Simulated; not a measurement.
CuO (Tenorite):

```
Cu O
1.0
     2.34465   -1.71340    0.00000
     2.34465    1.71340    0.00000
    -0.86055    0.00000    5.05944
Cu O
2 2
Direct
  0.49680 0.00320 0.50000
  0.00320 0.49680 0.00000
  0.40560 0.57140 0.75370
  0.57140 0.40560 0.25370
```

```yaml
Program: an electronic-structure code
Task: relaxation of cell and atoms
Functional: r2SCAN
Dispersion: D3(BJ)
Potentials_or_basis: built-in PAW
Cutoff: "500 eV (not typed: the program's choice for these potentials)"
k_mesh: 10 × 10 × 5
Occupations: fermi-dirac, width 0.05 eV
Spin: no spin polarisation
```

At the start: volume 10.16 Å³/atom.

Task: Where does the relaxation end?

Result: It ends after 16 steps and the volume is 10.60 Å³/atom (+4.3 %); space group P4_2/mmc (No. 131, to 0.05 Å).

The path:
| step | energy change (eV) | largest force (eV/Å) | volume (Å³) |
| --- | --- | --- | --- |
| 1 | 0.0000 | 0.7349 | 40.65 |
| 2 | -0.0332 | 0.5795 | 40.44 |
| 3 | -0.0868 | 0.2153 | 40.70 |
| 4 | -0.1028 | 0.0080 | 41.15 |
| 5 | -0.1169 | 0.0723 | 42.08 |
| 6 | -0.1227 | 0.0041 | 42.18 |
| 7 | -0.1229 | 0.0011 | 42.25 |
| 8 | -0.1229 | 0.0034 | 42.24 |
| 9 | -0.1229 | 0.0028 | 42.26 |
| 10 | -0.1229 | 0.0002 | 42.25 |
| 11 | -0.1298 | 0.0003 | 42.25 |
| 12 | -0.1317 | 0.0007 | 42.36 |
| 13 | -0.1322 | 0.0052 | 42.40 |
| 14 | -0.1325 | 0.0052 | 42.40 |
| 15 | -0.1325 | 0.0001 | 42.40 |
| 16 | -0.1325 | 0.0001 | 42.40 |

Final structure:
```xyz
4
Lattice="2.0306 -2.0330 0.1601 2.0306 2.0330 0.1601 -0.3997 0.0000 5.1039" Properties=species:S:1:pos:R:3 pbc="T T T"
Cu    0.7914   -1.0165    2.6396
Cu    0.9912    1.0165    0.0877
O     1.7067   -0.0006    3.9956
O     1.9066    0.0006    1.4437
```

Caveat: the plane-wave basis is chosen anew once the cell has moved, so the energies of steps on either side of that aren't comparable; the run has no spin polarisation; pairwise dispersion overbinds metals, which lowers pressure and volume; the PAW data sets come from PBE, with cores solved anew for the run's functional, which leaves a small shift of forces and pressure; the dispersion damping was fitted for another functional or another form of the correction.

Time and hardware: the r2SCAN+D3(BJ) cell relaxation behind this (4 atoms in its input) needed 6.5 min of wall time on 2 threads of Arm Neoverse V1, with a peak memory of 0.54 GiB. The command was `dft run input.yaml --threads 2 --pin off --max-ram 5632MiB --backend cpu --events-out ev --progress --plain --runs-dir out`. The host was shared, so the time is rough. The program was a development build.
